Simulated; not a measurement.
NaNiO2

Method: PBE with spin–orbit coupling; two-component spinors; PAW, 420 eV, 14×14×8 k-mesh, Gaussian smearing of 0.05 eV. The datasets are the program's generated set soft_2.

```yaml
crystal:
  lattice:
    - [2.73960, -1.42867, -0.00930]
    - [2.73960, 1.42867, -0.00930]
    - [-2.03069, 0.00000, 5.24062]
  atoms:
    - { symbol: Na, position: [0.50000, 0.50000, 0.50000] }
    - { symbol: Ni, position: [0.00000, 0.00000, 0.00000] }
    - { symbol: O, position: [0.28970, 0.28970, 0.80495] }
    - { symbol: O, position: [0.71030, 0.71030, 0.19505] }
```

The chain of runs began from a cell as deposited in COD, expanded in volume.

Magnetic state: ferromagnetic, site spin moments Ni 0.73; O 0.18 μB, along [001] (Cartesian), which lowers the symmetry. The moments turned by 23° to (-0.39, 0.00, 0.92).

At this volume the pressure is 0.03 GPa.

Path: Γ–C | C2–Y2–Γ–M2–D | D2–A–Γ | L2–Γ–V2, with Γ = (0.000, 0.000, 0.000), C = (-0.328, 0.328, 0.000), C2 = (-0.672, -0.328, 0.000), Y2 = (-0.500, -0.500, 0.000), M2 = (-0.500, -0.500, 0.500), D = (-0.699, -0.301, 0.500), D2 = (-0.301, 0.301, 0.500), A = (0.000, 0.000, 0.500), L2 = (-0.500, 0.000, 0.500), V2 = (-0.500, 0.000, 0.000) in reciprocal vectors of the calculation's cell.

Problem. Is it a metal or an insulator, and if it has a gap, where are the band edges on this path?

Solution. A semimetal or zero-gap crystal: the filled and empty bands only touch or barely overlap.

Bands as a text map, energy in eV from the Fermi level (dashes), each leg drawn with the same width:
```
  3.71 |                 * *                   **      * *     
  3.43 |*                ***                    **     ***     
  3.14 |                                                       
  2.86 |                                                       
  2.57 |                                                       
  2.29 |                                                       
  2.00 |                                                       
  1.71 |                                    **                 
  1.43 |*          ***************            ****     ***     
  1.14 |**  *    ** *   ****      *        ************ * * ***
  0.86 |**** *********** ********* ****** **   ****** **** * **
  0.57 | *********    ***   * **************      *****   *****
  0.29 |  *  ****            *     ******            *     **  
  0.00 |*----------------***-------------*********-----***-----
 -0.29 | *        ****                    *       *** *   *  **
 -0.57 |  ***  ***    ***   ** ***********           *     **  
 -0.86 |   ****       ** * ****      ***  ******     **   ***  
 -1.14 |*** ********** ** * ** *********** *    ************ **
 -1.43 |**************** *** ************ *********************
 -1.71 |********************************** ********************
 -2.00 |*****  ********************** ***** ******** ******* * 
 -2.29 |*** ***   **  ************   ****  ********************
 -2.57 |***         ***** * * *           ********** *******   
 -2.86 | *      ******** * * ******      * *  **  * *  * *  ***
 -3.14 | * * ** *  **** *   * ******  **  ** **    ****   *****
 -3.43 | ** *******     *   *     * **  * ****      ***   ***  
 -3.71 |  *****   *               ** *****        *** *   * ***
 -4.00 |  ******* ******     *  **   **** *       ****       **
        Γ    CC     Y     Γ     M     DD    A    ΓL     Γ     V
```

Site moments are of spin, integrated over Gaussian weights of 0.5 Å, which gives about a tenth less on f atoms than spheres do. At this volume the filled and empty bands only touch, so this is a zero-gap semimetal rather than a metal, and a semilocal functional can cause such a touching. Compounds of this kind are often insulators, Mott or charge-transfer ones with an open 3d shell, so the metal found may come from the functional, which lacks a U or exact exchange, or from the structure. Only parallel moments were tried, so the real magnetic order may be another.

Time and hardware: the run behind this (4 atoms in its input, 2 SCF iterations) took 6.4 min of wall time on 4 threads of Arm Neoverse V1, with a peak memory of 3.9 GiB. Command: `dft run input.yaml --threads 4 --pin off --max-ram 7168MiB --backend cpu --events-out ev --progress --plain --runs-dir out`. The host was shared, so the time is rough. The program was a development build.
